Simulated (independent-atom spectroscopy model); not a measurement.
RbAgO: microprobe k-ratios

Material: RbAgO, density 4.72 g/cm³ (from a cell in the Crystallography Open Database). Simulated microprobe data: single-scattering Monte Carlo (8000 tracks, Dirac elastic cross sections, Joy-Luo stopping), k-ratios against notional pure-element standards, absorption on the way out, no fluorescence or Coster-Kronig feeding. H to Be give no line. Absorption of lines under 1 keV comes from tables that are poor there, so their k-ratios are uncertain by tens of per cent; lines near an edge of the matrix are ill-defined too.

Input settings:

```yaml
task: "epma"
elements: ["Rb", "Ag", "O"]
counts: [1, 1, 1]
density: 4.72   # g/cm^3
beam_energy: 10.0   # keV
take_off_angle: 40   # deg
```

Beam 10 keV at normal incidence, take-off angle 40°.

```tsv
line	mass share (%)	k-ratio	k / mass fraction	escaping fraction	mean depth (nm)
Rb Lα	40.8	0.371	0.91	0.82	180
Ag Lα	51.5	0.473	0.92	0.90	160
O Kα	7.6	0.0310	0.41	0.24	210
```

Run: 0.51 s of CPU time on 1 thread of Intel(R) Xeon(R) Processor @ 2.60GHz (shared host), peak memory 0.87 GiB. The time includes the standards where they had not yet been cached.
